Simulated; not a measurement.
KI (P6_3/mmc) from a database of computed structures, relaxed with r2SCAN. It is hexagonal, P6_3/mmc (No. 194); a = 4.899 Å, c = 8.591 Å in the conventional setting, 44.65 Å³ an atom. Around K lie 6 I at 3.55 Å; around I lie 6 K at 3.55 Å.

The axes x, y and z are those of this cell:
```
K I
1.0
     2.44984   -4.24281    0.00000
     2.44984    4.24281    0.00000
     0.00000    0.00000    8.59082
K I
2 2
Direct
  0.50000 0.50000 0.50000
  0.50000 0.50000 0.00000
  0.83340 0.16660 0.25000
  0.16660 0.83340 0.75000
```

Unstrained: With PBE the gap is 3.858 eV and direct, at Γ. r2SCAN gives a direct gap of 4.496 eV at Γ. HSE06 gives a direct gap of 4.850 eV at Γ. Meshes: PBE 6×6×4, r2SCAN 6×6×4, HSE06 6×6×2. Strains are changes of length per length, and xy shears are angles. After each strain the atoms were relaxed again with r2SCAN in this cell and within any symmetry left, so distortions that break it or need a larger cell weren't tested; points keep the names that they have in the unstrained zone. The values are computed, spin-unpolarised, and not measurements.

(1) Apply uniaxial -3.49 % along z, other directions held. How far does the gap move, against the unstrained cell?

(2) Apply xy shear, engineering strain (angle) -3.66 %. How far does the gap move, against the unstrained cell?

(3) Estimate what epitaxial -4.81 % in the xy plane, free normal strain +3.62 % does to the gap.

(4) Apply isotropic -5.48 % on every length. How far does the gap move, against the unstrained cell?

(5) Order the strained cells by their HSE06 gap, smallest first.
A. uniaxial -3.49 % along z, other directions held
B. epitaxial -4.81 % in the xy plane
C. isotropic -5.48 % on every length
D. xy shear, engineering strain (angle) -3.66 %

Answers

(1) PBE: the gap goes from 3.858 to 3.999 eV (+0.141 eV). r2SCAN: the gap goes from 4.496 to 4.651 eV (+0.155 eV). HSE06: the gap goes from 4.850 to 5.002 eV (+0.152 eV). The r2SCAN energy rises by 4.1 meV an atom.

(2) PBE: the gap goes from 3.858 to 3.810 eV (-0.048 eV). r2SCAN: the gap goes from 4.496 to 4.445 eV (-0.051 eV). HSE06: the gap goes from 4.850 to 4.800 eV (-0.050 eV). The r2SCAN energy rises by 0.8 meV an atom.

(3) PBE: the gap goes from 3.858 to 3.752 eV (-0.106 eV). r2SCAN: the gap goes from 4.496 to 4.364 eV (-0.132 eV). HSE06: the gap goes from 4.850 to 4.742 eV (-0.108 eV). The r2SCAN energy rises by 15.7 meV an atom.

(4) PBE: the gap goes from 3.858 to 4.276 eV (+0.418 eV). r2SCAN: the gap goes from 4.496 to 4.949 eV (+0.453 eV). HSE06: the gap goes from 4.850 to 5.302 eV (+0.452 eV). The r2SCAN energy rises by 59.4 meV an atom.

(5) B (4.74 eV), D (4.80 eV), A (5.00 eV), C (5.30 eV).

Spin-orbit coupling is left out, which matters wherever the heavy atoms make up the band edges.

The meshes of the hybrids are coarse, so their gaps aren't converged to the digits shown.

Wall-clock times with 4 atoms in the input: PBE single point (5 runs), 3 to 4.6 s each; r2SCAN single point (5 runs), 5.4 to 9.3 s each; HSE06 single point (5 runs), 74 s to 2.6 min each. They ran on 4 threads of Arm Neoverse V2. Launch command: `dft run input.yaml --threads 4 --pin off --max-ram 4608MiB --backend cpu --events-out ev --progress --plain --runs-dir out`. Each time covers all that its run computed. The hosts were shared, so the times are rough. The program was a development build.
